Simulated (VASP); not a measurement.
# TaP (I4_1md) in VASP: a series of runs

The runs below take TaP through relaxation of cell and atoms, with AM05, PBE.

Program: VASP 6.6.1. These are calculated values, not measurements. Logs are shortened: lines on timing, memory, paths and dates and some standing lists are left out, and cuts for length are marked.

### 1 Starting point

It takes space group I4_1md (No. 109, tetragonal). The conventional cell has a = 3.325 Å, b = 3.325 Å, c = 11.401 Å, α = 90.00°, β = 90.00°, γ = 90.00°. Ta (site symmetry 2mm) is surrounded by 6 P at 2.53 to 2.54 Å. P (site symmetry 2mm) is surrounded by 6 Ta at 2.53 to 2.54 Å.

The cell is a database's computed one.

### 2 Relaxation of cell and atoms, AM05

Contents of INCAR:

```
SYSTEM = TaP
PREC = Accurate ; ENCUT = 600
EDIFF = 1E-6 ; ISMEAR = 1
SIGMA = 0.1 ; LREAL = .False.
LASPH = .True. ; NELM = 80
ALGO = Normal ; ISIF = 3
LWAVE = .False. ; LCHARG = .False.
GGA = AM ; IBRION = 2
NSW = 90 ; EDIFFG = -0.01
KPAR = 2
```

Contents of KPOINTS:

```
regular mesh
0
Gamma
  16 16 16
  0 0 0
```

Contents of POSCAR:

```
TaP
1.0
   -1.6624996000      1.6624996000      5.7006965200
    1.6624996000     -1.6624996000      5.7006965200
    1.6624996000      1.6624996000     -5.7006965200
Ta P
2 2
Direct
    0.7495844200      0.2495844200      0.5000000000
    0.9995844200      0.9995844200      0.0000000000
    0.1664175700      0.6664175700      0.5000000000
    0.4164175700      0.4164175700      0.0000000000
```

Potentials or basis: VASP PAW PBE potentials, release 64 (Ta_pv, P).

On the command line:

```sh
cat potpaw_PBE.64/Ta_pv/POTCAR potpaw_PBE.64/P/POTCAR > POTCAR
mpirun -np 2 vasp_std > vasp.out
```

OUTCAR:

```text
SYSTEM = TaP
   PREC = Accurate
   ENCUT = 600
   EDIFF = 1E-6
   ISMEAR = 1
   LREAL = .False.
   LASPH = .True.
   NELM = 80
   ISIF = 3
   GGA = AM
   IBRION = 2
   NSW = 90
   EDIFFG = -0.01

 ion  position               nearest neighbor table
   1  0.750  0.250  0.500-   4 2.53   4 2.53   3 2.54   3 2.54   3 2.54   3 2.54   2 3.30   2 3.30
                             2 3.30   2 3.30
   2  1.000  1.000  0.000-   3 2.53   3 2.53   4 2.54   4 2.54   4 2.54   4 2.54   1 3.30   1 3.30
                             1 3.30   1 3.30
   3  0.166  0.666  0.500-   2 2.53   2 2.53   1 2.54   1 2.54   1 2.54   1 2.54
   4  0.416  0.416  0.000-   1 2.53   1 2.53   2 2.54   2 2.54   2 2.54   2 2.54

  LATTYP: Found a body centered tetragonal cell.
 ALAT       =     3.3249992000
 C/A-ratio  =     3.4289912130

  Lattice vectors:

 A1 = (  -1.6624996000,   1.6624996000,   5.7006965200)
 A2 = (   1.6624996000,  -1.6624996000,   5.7006965200)
 A3 = (   1.6624996000,   1.6624996000,  -5.7006965200)

Analysis of symmetry for initial positions (statically):
=====================================================================
 Subroutine PRICEL returns:
 Original cell was already a primitive cell.

 Routine SETGRP: Setting up the symmetry group for a
 body centered tetragonal supercell.

 Subroutine GETGRP returns: Found  8 space group operations
 (whereof  4 operations were pure point group operations)
 out of a pool of 16 trial point group operations.

The static configuration has the point symmetry C_2v.
 The point group associated with its full space group is C_4v.

Analysis of symmetry for dynamics (positions and initial velocities):
=====================================================================
 Subroutine PRICEL returns:
 Original cell was already a primitive cell.

 Routine SETGRP: Setting up the symmetry group for a
 body centered tetragonal supercell.

 Subroutine GETGRP returns: Found  8 space group operations
 (whereof  4 operations were pure point group operations)
 out of a pool of 16 trial point group operations.

The dynamic configuration has the point symmetry C_2v.
 The point group associated with its full space group is C_4v.

 Subroutine INISYM returns: Found  8 space group operations
 (whereof  4 operations are pure point group operations),
 and found     1 'primitive' translations

----------------------------------------------------------------------------------------

                                     Primitive cell

  volume of cell :      63.0247

  direct lattice vectors                    reciprocal lattice vectors
    -1.662499600  1.662499600  5.700696520     0.000000000  0.300751952  0.087708581
     1.662499600 -1.662499600  5.700696520     0.300751952  0.000000000  0.087708581
     1.662499600  1.662499600 -5.700696520     0.300751952  0.300751952  0.000000000

  length of vectors
     6.166502303  6.166502303  6.166502303     0.313280277  0.313280277  0.425327490

  position of ions in fractional coordinates (direct lattice)
     0.749584420  0.249584420  0.500000000
     0.999584420  0.999584420  0.000000000
     0.166417570  0.666417570  0.500000000
     0.416417570  0.416417570  0.000000000

  ion indices of the primitive-cell ions
   primitive index   ion index
                 1           1
                 2           2
                 3           3
                 4           4

----------------------------------------------------------------------------------------

 KPOINTS: regular mesh

Automatic generation of k-mesh.
 Grid dimensions read from file:
 generate k-points for:   16   16   16

 Generating k-lattice:

  Cartesian coordinates                     Fractional coordinates (reciprocal lattice)
     0.000000000  0.018796997  0.005481786     0.062500000 -0.000000000  0.000000000
     0.018796997  0.000000000  0.005481786    -0.000000000  0.062500000  0.000000000
     0.018796997  0.018796997  0.000000000     0.000000000  0.000000000  0.062500000

  Length of vectors
     0.019580017  0.019580017  0.026582968

  Shift w.r.t. Gamma in fractional coordinates (k-lattice)
     0.000000000  0.000000000  0.000000000

 Subroutine IBZKPT returns following result:
 ===========================================

 Found    349 irreducible k-points:

 Following reciprocal coordinates:
            Coordinates               Weight
  0.000000  0.000000  0.000000      1.000000
  0.062500  0.000000 -0.000000      8.000000
  0.125000  0.000000 -0.000000      8.000000
  0.187500  0.000000 -0.000000      8.000000
  0.250000  0.000000 -0.000000      8.000000
  0.312500  0.000000  0.000000      8.000000
[... 16 lines left out ...]
 -0.125000  0.062500  0.000000     16.000000
 -0.062500  0.062500  0.000000      4.000000
 [... further k-points ...]
   k-points           NKPTS =    349   k-points in BZ     NKDIM =    349   number of bands    NBANDS=     20
   number of dos      NEDOS =    301   number of ions     NIONS =      4
   total plane-waves  NPLWV = 125000
   dimension x,y,z NGX =    50 NGY =   50 NGZ =   50
   dimension x,y,z NGXF=   100 NGYF=  100 NGZF=  100
   ions per type =               2   2
   NGX,Y,Z   is equivalent  to a cutoff of  13.48, 13.48, 13.48 a.u.
   NGXF,Y,Z  is equivalent  to a cutoff of  26.96, 26.96, 26.96 a.u.
 SYSTEM =  TaP
   PREC   = accura    normal or accurate (medium, high low for compatibility)
   ISTART =      0    job   : 0-new  1-cont  2-samecut
   ICHARG =      2    charge: 1-file 2-atom 10-const
   ISPIN  =      1    spin polarized calculation?
   LNONCOLLINEAR =      F non collinear calculations
   LSORBIT =      F    spin-orbit coupling
   LASPH  =      T    aspherical Exc in radial PAW
   ENCUT  =  600.0 eV  44.10 Ry    6.64 a.u.  12.32 12.32 12.32*2*pi/ulx,y,z
   NELM   =     80;   NELMIN=  2; NELMDL= -5     # of ELM steps
   EDIFF  = 0.1E-05   stopping-criterion for ELM
   LREAL  =      F    real-space projection
   EDIFFG = -.1E-01   stopping-criterion for IOM
   NSW    =     90    number of steps for IOM
   IBRION =      2    ionic relax: 0-MD 1-quasi-New 2-CG
   NFREE  =      1    steps in history (QN), initial steepest desc. (CG)
   ISIF   =      3    stress and relaxation
   ISYM   =      2    0-nonsym 1-usesym 2-fastsym
   POTIM  = 0.5000    time-step for ionic-motion
   TEBEG  =    0.0;   TEEND  =   0.0 temperature during run
   PSTRESS=    0.0 pullay stress
   NELECT =      32.0000    total number of electrons
   NUPDOWN=      -1.0000    fix difference up-down
   EMIN   =  10.00;   EMAX   =-10.00  energy-range for DOS
   EFERMI =   0.00;   METHOD = LEGACY
   ISMEAR =     1;   SIGMA  =   0.10  broadening in eV -4-tet -1-fermi 0-gaus
   EFERMI_NEDOS =   21; number of points for ismear=-14 and -15
   IALGO  =     38    algorithm
   IMIX   =      4    mixing-type and parameters
     AMIX     =   0.40;   BMIX     =  1.00
     AMIX_MAG =   1.60;   BMIX_MAG =  1.00
  volume/ion in A,a.u.               =      15.76       106.33
  Fermi-wavevector in a.u.,A,eV,Ry     =   1.306034  2.468046 23.207795  1.705725
  Thomas-Fermi vector in A             =   2.436863
   LORBIT       =      0    0 simple, 1 ext, 2 COOP (PROOUT), +10 PAW based schemes
   GGA     = AM    functional components
   LHFCALC =     F    Hartree Fock is set to
   AEXX    =    0.0000 exact exchange contribution
   IVDW    =     0    specifies the selected vdW correction
   LEPSILON=     F    determine dielectric tensor
   LRPA    =     F    only Hartree local field effects (RPA)
 conjugate gradient relaxation of ions
 non-spin polarized calculation
 Methfessel and Paxton  Order N= 1 SIGMA  =   0.10
  energy-cutoff  :      600.00
  volume of cell :       63.02
 maximum number of plane-waves:      2131
 NGX is ok and might be reduce to    50
   NGX = 25   NGY = 25   NGZ = 25

--------------------------------------- Ionic step        1  -------------------------------------------

 number of electron      31.9999999 magnetization

 Free energy of the ion-electron system (eV)
  ---------------------------------------------------
  ext. energy  EPLUGINS =         0.00000000
  ---------------------------------------------------
  free energy    TOTEN  =       -39.79994183 eV

  energy without entropy =      -39.79996163  energy(sigma->0) =      -39.79994843

------------------------ aborting loop because EDIFF is reached ----------------------------------------

  FORCE on cell =-STRESS in cart. coord.  units (eV):
  Direction    XX          YY          ZZ          XY          YZ          ZX
  --------------------------------------------------------------------------------------
  -------------------------------------------------------------------------------------
  Total       -1.9728793     -1.9728793     -2.2455739      0.0000000      0.0000000      0.0000000
  in kB      -50.1533670    -50.1533670    -57.0856468      0.0000000      0.0000000      0.0000000
  external PRESSURE =     -52.4641270 kB  Pullay stress =       0.0000000 kB
[... 251 lines left out ...]
  energy  without entropy=      -39.8273518951  energy(sigma->0) =      -39.82729562

--------------------------------------- Ionic step        8  -------------------------------------------

 number of electron      32.0000000 magnetization

 Free energy of the ion-electron system (eV)
  ---------------------------------------------------
  ext. energy  EPLUGINS =         0.00000000
  ---------------------------------------------------
  free energy    TOTEN  =       -39.82736769 eV

  energy without entropy =      -39.82745932  energy(sigma->0) =      -39.82739823

 E-fermi :   7.9835     XC(G=0): -12.3862

 val. band max:        7.9761875812   @ k =  -0.1875   0.3125   0.1875
 cond. band min:       7.9945728943   @ k =  -0.2500   0.5000   0.2500
 fundamental gap:      0.0183853131
 Fermi energy:         7.9834637903

 k-point     1 :       0.0000    0.0000    0.0000
  band No.  band energies     occupation
      1     -26.6718      2.00000
      2     -26.5067      2.00000
      3     -26.5067      2.00000
      4     -26.3524      2.00000
      5     -26.3524      2.00000
      6     -26.2989      2.00000
[... 12 lines left out ...]
     19      10.6897      0.00000
[... 513 lines left out ...]
      4     -26.3627      2.00000
      5     -26.3599      2.00000
      6     -26.2980      2.00000
[... 12 lines left out ...]
     19      10.8243      0.00000
     20      10.9771      0.00000

 [... further k-points ...]

------------------------ aborting loop because EDIFF is reached ----------------------------------------

  FORCE on cell =-STRESS in cart. coord.  units (eV):
  Direction    XX          YY          ZZ          XY          YZ          ZX
  --------------------------------------------------------------------------------------
  -------------------------------------------------------------------------------------
  Total       -0.0070991     -0.0070991     -0.0274344      0.0000000      0.0000000      0.0000000
  in kB       -0.1851028     -0.1851028     -0.7153298      0.0000000      0.0000000      0.0000000
  external PRESSURE =      -0.3618451 kB  Pullay stress =       0.0000000 kB
[... 19 lines left out ...]
  FREE ENERGIE OF THE ION-ELECTRON SYSTEM (eV)
  ---------------------------------------------------
  free  energy   TOTEN  =       -39.8273676897 eV

  energy  without entropy=      -39.8274593180  energy(sigma->0) =      -39.82739823

 reached required accuracy - stopping structural energy minimisation
```

Run time: 29 min. Hardware: 2 MPI ranks of Intel Xeon 6975P-C (Granite Rapids), shared host; peak memory 0.75 GiB.

What came out:

| Quantity | Value |
| --- | --- |
| Free energy | -39.8274 eV |
| Relaxed volume | 15.36 Å³/atom |
| Relaxed cell | a = 6.089 Å, b = 6.089 Å, c = 6.089 Å, α = 148.50°, β = 148.50°, γ = 45.15° |
| Space group after relaxing (to 0.05 Å) | I4_1md (No. 109) |
| Energy gained by relaxing | 6.9 meV/atom |
| Ionic steps | 8 |
| Pressure after relaxing | 0.0 GPa |
| Largest force after relaxing | 0.010 eV/Å |
| Band gap on the k mesh | none (metal or under the smearing width) |

Forces in eV/Å, atoms in the order of the input:
```
Ta   0.000  0.000  0.010
Ta   0.000  0.000  0.010
P    0.000  0.000 -0.010
P    0.000  0.000 -0.010
```

The path:
| step | energy change (eV) | largest force (eV/Å) | pressure (GPa) | volume (Å³) |
| --- | --- | --- | --- | --- |
| 1 | 0.0000 | 0.0144 | -5.25 | 63.02 |
| 2 | 0.0878 | 0.0608 | 12.62 | 58.43 |
| 3 | -0.0261 | 0.0270 | -0.04 | 61.50 |
| 4 | -0.0261 | 0.0273 | 0.03 | 61.47 |
| 5 | -0.0273 | 0.0362 | 0.03 | 61.44 |
| 6 | -0.0273 | 0.0380 | 0.02 | 61.44 |
| 7 | -0.0273 | 0.0381 | 0.02 | 61.44 |
| 8 | -0.0274 | 0.0099 | -0.04 | 61.45 |

Final structure:
```yaml
crystal:
  lattice:
    - [-1.65293, 1.65293, 5.62251]
    - [1.65293, -1.65293, 5.62251]
    - [1.65293, 1.65293, -5.62251]
  atoms:
    - { symbol: Ta, position: [0.74927, 0.24927, 0.50000] }
    - { symbol: Ta, position: [0.99927, 0.99927, 0.00000] }
    - { symbol: P, position: [0.16673, 0.66673, 0.50000] }
    - { symbol: P, position: [0.41673, 0.41673, 0.00000] }
```

Levels at points of the mesh, in eV from the Fermi level:
```tsv
k point	band 12	band 13	band 14	band 15	band 16	band 17	band 18	band 19	band 20
(0.00, 0.00, 0.00)	-2.54	-2.54	-2.00	-1.61	-1.61	1.05	2.06	2.71	3.35
(0.50, 0.00, 0.00)	-3.59	-2.58	-2.37	-1.76	-0.20	0.13	1.58	2.68	3.13
(0.50, 0.50, 0.00)	-5.22	-3.24	-3.24	-1.02	-1.02	3.58	3.58	3.78	3.78
(0.50, 0.50, 0.50)	-3.16	-3.03	-3.03	-0.85	-0.85	1.51	1.51	2.94	2.94
```

Caveat: the PAW data sets were made with another functional, which shifts forces and pressure a little.

(Part 1 of 3 ends here.)
